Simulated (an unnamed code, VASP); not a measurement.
# Two plane-wave programs on GaSb

```xyz
2
Lattice="0.0000 3.1069 3.1069 3.1069 0.0000 3.1069 3.1069 3.1069 0.0000" Properties=species:S:1:pos:R:3 pbc="T T T"
Ga    0.0000    0.0000    0.0000
Sb    1.5535    1.5535    1.5535
```

Alike in both runs: task relaxation of cell and atoms; functional LDA; k mesh 12 × 12 × 12; occupations gaussian, width 0.1 eV; no spin polarisation.

```csv
,VASP,unnamed code
version,VASP 6.6.1,unnamed code
potentials or method,"VASP PAW LDA potentials, release 64 (Ga_d, Sb)","scalar-relativistic, plane waves, PAW"
plane-wave cutoff (eV),600,420
valence electrons in the cell,18,28
```

```csv
,VASP,unnamed code,unnamed code less VASP
"gap on the k mesh at the Fermi level, each at its own relaxed structure (eV)",0.09,none,-
relaxed volume (Å³/atom),27.78,27.67,-0.108
relaxed cell length with the largest relative difference (Å),4.283,4.278,-0.0055
energy change over the relaxation (meV/atom),-27,-29,-2.2
```

A gap of «none» marks a metal or a gap that the smearing closes. The two sets of potentials don't hold the same shells in valence.

Caveats: spin-orbit coupling is left out, which moves the levels of the heavy elements. A k mesh can miss the band edges. LDA usually gives volumes a few per cent too small.

Run times:

- unnamed code: 44 s of wall time on 1 thread of an Arm Neoverse V1, started by `dft run input.yaml --threads 1 --pin off --max-ram 2560MiB --backend cpu --events-out ev --progress --plain --runs-dir out`.

Each time is that of a single run on a shared host, so it is rough. The unnamed code's time covers its whole relaxation, of 5 steps. The unnamed code was a development build.
